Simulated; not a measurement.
# RbCrO3F: Electric field gradients

The cell is a Materials Project structure (computed, not necessarily an observed phase), atoms as given.

```
Rb Cr O F
1.0
     7.13498    0.00000    0.00000
     0.00000    7.82888    0.00000
     0.00000    0.00000    8.11565
Rb Cr O F
4 4 12 4
Direct
  0.24969 0.89833 0.62882
  0.25031 0.10167 0.12882
  0.74969 0.60167 0.37118
  0.75031 0.39833 0.87118
  0.24451 0.39831 0.62030
  0.25549 0.60169 0.12030
  0.74451 0.10169 0.37970
  0.75549 0.89831 0.87970
  0.24413 0.26672 0.46556
  0.25587 0.73328 0.96556
  0.74413 0.23328 0.53444
  0.75587 0.76672 0.03444
  0.24604 0.29064 0.79170
  0.25396 0.70936 0.29169
  0.74604 0.20936 0.20830
  0.75396 0.79064 0.70830
  0.05955 0.51955 0.61408
  0.44045 0.48045 0.11407
  0.55955 0.98045 0.38593
  0.94045 0.01955 0.88592
  0.95108 0.96820 0.38595
  0.54892 0.03180 0.88595
  0.45108 0.53180 0.61405
  0.04892 0.46820 0.11405
```

Atoms are numbered from 1 in the order listed; like atoms form one site, named after its first atom.

Computed with an electronic-structure code: DFT, PBE, plane waves and PAW, scalar-relativistic, 420 eV cutoff, Γ-centred 3×3×3 k-points, Fermi–Dirac smearing 0.02 eV.

V_zz is the principal component of the electric field gradient with the largest magnitude, η = (V_xx − V_yy)/V_zz and C_Q = eQV_zz/h. Directions are in the Cartesian axes of the cell vectors above, for the atom listed; none is given where the gradient is under 0.02 or η is above 0.95.

| site | first atom | first shell | V_zz (10²¹ V/m²) | η | direction of V_zz (x, y, z) |
| --- | --- | --- | --- | --- | --- |
| Rb | 1 | 3 F at 2.95–3.21 Å, 9 O at 3.02–3.75 Å | -2.06 | 0.05 | -0.15 -0.16 0.98 |
| Cr | 5 | 3 O at 1.62–1.63 Å, 1 F at 1.81 Å | 5.40 | 0.08 | 0.81 0.58 -0.09 |
| O9 | 9 | 1 Cr at 1.62 Å; also 2 Rb at 3.02–3.17 Å | -4.95 | 0.78 | -0.50 0.67 -0.55 |
| O13 | 13 | 1 Cr at 1.63 Å; also 2 Rb at 3.11–3.34 Å | -5.04 | 0.78 | -0.49 0.75 0.45 |
| O17 | 17 | 1 Cr at 1.63 Å; also 3 Rb at 3.03–3.26 Å | -5.17 | 0.78 | 0.02 0.07 1.00 |
| F | 21 | 1 Cr at 1.81 Å; also 3 Rb at 2.95–3.21 Å | 10.28 | 0.05 | 0.82 -0.58 0.04 |

At Cr V_zz points along its one bond to F (within 4°). At F V_zz points along its bond to Cr (within 1°).

The largest force is 0.7 eV/Å, so the atoms aren't at the calculated equilibrium and relaxing them would move these values. Without spin–orbit coupling (the program notes it for Rb) the gradients can shift by some per cent, and by up to a factor of two, as the program warns.

Hardware: 1 thread of Arm Neoverse V2 (aarch64; 8 cores open to the job, memory cap 2.5 GiB, no GPU), a shared host with a load of 0.2 a core. Wall time 70 s, CPU time 70 s, peak memory 0.82 GiB.
